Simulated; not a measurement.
Runs of the program on ZnNi. The structure is tetragonal, space group P4/mmm (No. 123). Conventional cell: a = 2.754 Å, b = 2.754 Å, c = 3.214 Å, α = 90.00°, β = 90.00°, γ = 90.00°. Around Zn (site symmetry 4/mmm) lie 8 Ni at 2.52 Å and 4 Zn at 2.75 Å. Ni (site symmetry 4/mmm) is surrounded by 8 Zn at 2.52 Å and 4 Ni at 2.75 Å.

```tsv
task	level	U	cell	k mesh	cutoff (eV)	smearing	empty bands summed for spectra up to	optics k mesh	broadening	gap on the mesh (eV)	pressure (GPa)	moment (μB)	relaxed volume (Å³/atom)
single point	LDA	-	as given	10 × 10 × 8	301	gaussian 0.1 eV	-	-	-	none	-14.9	0.00	-
relaxation of cell and atoms	PBEsol	-	relaxed	7 × 7 × 6	-	fermi-dirac 0.05 eV	-	-	-	-	0.0	0.00	11.47
optical spectrum	PBEsol+D3(BJ)+U	Ni d U = 3 eV	as given	10 × 10 × 8	301	gaussian 0.05 eV	6 eV	10 × 10 × 8	0.1 eV	none	-	0.00	-
single point	LDA	-	as given	10 × 10 × 8	301	gaussian 0.05 eV	-	-	-	none	-14.9	0.00	-
relaxation of cell and atoms	BLYP	-	relaxed	7 × 7 × 6	-	fermi-dirac 0.05 eV	-	-	-	-	0.0	0.00	(a)
relaxation of cell and atoms	LDA	-	relaxed	7 × 7 × 6	-	fermi-dirac 0.05 eV	-	-	-	-	0.0	0.00	11.04
single point	LDA	-	as given	10 × 10 × 8	301	gaussian 0.02 eV	-	-	-	none	-14.9	0.00	-
```

Alike in all rows: potentials or basis all-electron LAPW, scalar-relativistic; spin collinear, ferromagnetic start; basis error allowed 0.001 eV/atom.

Task: Estimate the missing entries.

Result: (a) 12.76.

Caveats: the k mesh is thin for a metal, which can move the energy by tens of meV per atom (some runs); the magnetic state may not be the lowest (some runs); local fields and the highest empty bands are left out, which lowers the real part by some percent in wide-gap crystals (some runs); U is the effective U less J, on atomic orbitals that reach past the spheres (some runs); pairwise dispersion overbinds metals, which lowers pressure and volume (some runs); the U is typed as a test and isn't derived for this compound (some runs).

A k mesh can miss the band edges.

A gap of «none» marks a metal or a gap under the smearing width.

Not every run made on this cell is shown here.

Cost: 7 timed runs behind this (inputs of 2 atoms) took 14 to 68 s of wall time each (median 37 s), on 2 threads of Arm Neoverse V1 or Intel Xeon 6975P-C (Granite Rapids). Among them: LDA single point (3 runs), 14 to 15 s each; LDA cell relaxation, 60 s; PBEsol cell relaxation, 60 s; BLYP cell relaxation, 68 s. Launch command: `dft run input.yaml --threads 2 --pin off --max-ram 6144MiB --backend cpu --events-out ev --progress --plain --runs-dir out`. This isn't a like-for-like benchmark. The hosts were shared with other jobs. The program was a development build.
